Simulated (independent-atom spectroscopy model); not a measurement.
**X-ray fluorescence of YZnAsO**

Material: YZnAsO, density 5.751 g/cm³ (from a DFT-relaxed cell). Calculated with the Sherman equation for a thick sample under monochromatic light: primary fluorescence only, ideal detector. Only a fixed set of main lines is modelled (Kα, Kβ; from Sc Lℓ, Lη, Lα, Lβ1-4,6,15, Lγ1-3; from Gd Mα and Mβ, which are rough), and Siegbahn partners within 80 eV are merged at their weighted mean. Lines under 1 keV or 0.3 % are left out.

Conditions: 17.479 keV photons, incidence 45°, take-off 45° from the surface.

```
energy (keV)  assignment  relative intensity  depth (μm)
       8.631    Zn Kα1,2                27.8         8.9
       9.572    Zn Kβ1,3                 4.3          10
      10.532    As Kα1,2                39.8         7.8
      11.724    As Kβ1,3                 6.7         9.1
      14.933     Y Kα1,2               100.0         9.4
      16.734     Y Kβ1,3                18.4          11
      17.013       Y Kβ2                 2.6          11
```

The depth is the 1/e sampling depth of each line in this geometry.

No peak is listed for O: its lines are not excited, lie outside the range or fall under the cut.
